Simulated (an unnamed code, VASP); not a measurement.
GaN in VASP and in the unnamed code

Contents of INCAR:

```
ALGO     = Normal         # electronic algorithm
EDIFF    = 1E-6           # SCF threshold, eV
ENCUT    = 520            # plane-wave cutoff, eV
ISIF     = 2              # what is computed and relaxed
ISMEAR   = 0              # smearing method
LASPH    = True           # aspherical terms in the spheres
LCHARG   = True           # write CHGCAR
LELF     = True           # ELF
LREAL    = False          # projectors in reciprocal space
LVHAR    = True         
LWAVE    = False          # write WAVECAR
NBANDS   = 26             # bands
NELM     = 100            # most SCF steps
PREC     = Accurate       # precision mode
SIGMA    = 0.05           # smearing width, eV
```

File KPOINTS:

```
k-points
0
Gamma
  12 12 6
```

Contents of POSCAR:

```
GaN
1.0
    3.1799996605      0.0000000000      0.0000000000
   -1.5899998303      2.7539604900      0.0000000000
    0.0000000000      0.0000000000      5.1660000000
Ga N
2 2
Direct
    0.4512578742      0.6666666667      0.0000000000
    0.7845912076      0.3333333333      0.5000000000
    0.3333333333      0.6666666667      0.3750000000
    0.6666666667      0.3333333333      0.8750000000
```

Input for the unnamed code:

```yaml
crystal:
  lattice:
    - [3.1799996605, 0.0, 0.0]
    - [-1.5899998303, 2.75396049, 0.0]
    - [0.0, 0.0, 5.166]
  atoms:
    - { symbol: Ga, position: [0.4512578742, 0.6666666667, 0.0] }
    - { symbol: Ga, position: [0.7845912076, 0.3333333333, 0.5] }
    - { symbol: "N", position: [0.3333333333, 0.6666666667, 0.375] }
    - { symbol: "N", position: [0.6666666667, 0.3333333333, 0.875] }
basis:
  ecutwfc: 420
kpoints:
  mp_grid: { grid: [12, 12, 6] }
hamiltonian:
  xc: lda
scf:
  occupations: { method: gaussian, width: 0.05 }
output:
  forces: true
  stress: true
  eigenvalues: true
```

Change from the starting cell: all Ga atoms moved +0.375 Å, as atom 1 along Cartesian [1 0 0].

Alike in both runs: task single point; functional LDA; k mesh 12 × 12 × 6; occupations gaussian, width 0.05 eV; no spin polarisation.

|  | VASP | unnamed code |
| --- | --- | --- |
| version | VASP 6.6.1 | unnamed code |
| potentials or method | VASP PAW LDA potentials, release 64 (Ga_d, N) | scalar-relativistic, plane waves, PAW |
| plane-wave cutoff (eV) | 520 | 420 |
| valence electrons in the cell | 36 | 36 |

The unnamed code gave:

```
gap on the k mesh at the Fermi level (eV)       : 1.67
least direct gap on the mesh (eV)               : 1.67
pressure (GPa)                                  : 11.2
largest component of the traceless stress (GPa) : 18.04
rms of the force components (eV/Å)              : 4.012
```

Question: What did VASP give for the same quantities?

Answer: gap on the k mesh at the Fermi level (eV): 1.69; least direct gap on the mesh (eV): 1.69; pressure (GPa): 12.3; largest component of the traceless stress (GPa): 18.54; rms of the force components (eV/Å): 4.061.

Atom by atom the forces differ by 0.049 eV/Å (rms over components).

Caveats: forces of over 1 eV/Å show positions far from the minimum, so gaps and moduli don't describe the material at rest.

Run times:

|  | VASP | unnamed code |
| --- | --- | --- |
| wall time | not given | 37 s |
| run on | 1 core | 1 thread |
| processor | Intel Xeon Platinum 8259CL (Skylake/Cascade Lake) | not recorded |
| launch command | `mpirun -np 1 vasp_std > vasp.out` | `dft run input.yaml --threads 1 --pin off --max-ram 1228MiB --backend cpu --events-out ev --progress --plain --runs-dir out` |

Each time is that of a single run on a host shared with other jobs, which can slow it. A run may also have computed things that aren't shown. The unnamed code was a development build. These times show the scale of the cost.
